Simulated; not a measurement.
Input and command of a calculation (plane waves; scalar-relativistic PAW potentials unless the input names others):

```yaml
crystal:
  lattice:
    - [3.6974, 0.0, 0.0]
    - [0.0, 3.6974, 0.0]
    - [0.0, 0.0, 9.508]
  atoms:
    - { symbol: Zr, position: [0.5, 0.0, 0.7238] }
    - { symbol: Zr, position: [0.0, 0.5, 0.2762] }
    - { symbol: Si, position: [0.0, 0.0, 0.5] }
    - { symbol: Si, position: [0.5, 0.5, 0.5] }
    - { symbol: Te, position: [0.5, 0.0, 0.1399] }
    - { symbol: Te, position: [0.0, 0.5, 0.8601] }
basis:
  ecutwfc: 420
kpoints:
  mp_grid: { grid: [10, 10, 4] }
hamiltonian:
  xc: PBE-sol
  dispersion: d3bj
scf:
  occupations: { method: gaussian, width: 0.1 }
  max_iter: 60
output:
  forces: true
  eigenvalues: true
  stress: true
relax:
  adjacent_minimum: "off"
  f_tol: 0.005
  max_steps: 80
  cell: { stress_tol: 0.05 }
```

```bash
dft run input.yaml --threads 1 --pin off --max-ram 2560MiB --backend cpu --events-out ev --progress --plain --runs-dir out
```

Q: Will this input run?

A: The program refuses it, because of an unknown functional (hamiltonian.xc: "pbe" → "PBE-sol"; the functional meant is spelt pbesol). With the sound run's settings it is accepted.

Abridged log:
```
Error: YAML parse error: error: line 18 column 7: hamiltonian.xc: unknown variant `PBE-sol`, expected one of `lda`, `lda-pw`, `pw92`, `pbe`, `pbesol`, `rpbe`, `revpbe`, `blyp`, `pbe0`, `revpbe0`, `b3lyp`, `b3lyp5`, `hse06`, `wpbeh`, `hiss`, `lc_wpbe`, `cam_b3lyp`, `hf`, `r2scan`, `r2scanh`, `r2scan0`, `r2scan50`
  --> <input>:18:7
   |
16 |   mp_grid: { grid: [10, 10, 4] }
17 | hamiltonian:
18 |   xc: PBE-sol
   |       ^ hamiltonian.xc: unknown variant `PBE-sol`, expected one of `lda`, `lda-pw`, `pw92`, `pbe`, `pbesol`, `rpbe`, `revpbe`, `blyp`, `pbe0`, `revpbe0`, `b3lyp`, `b3lyp5`, `hse06`, `wpbeh`, `hiss`, `lc_wpbe`, `cam_b3lyp`, `hf`, `r2scan`, `r2scanh`, `r2scan0`, `r2scan50`
19 |   dispersion: d3bj
20 | scf:
   |
```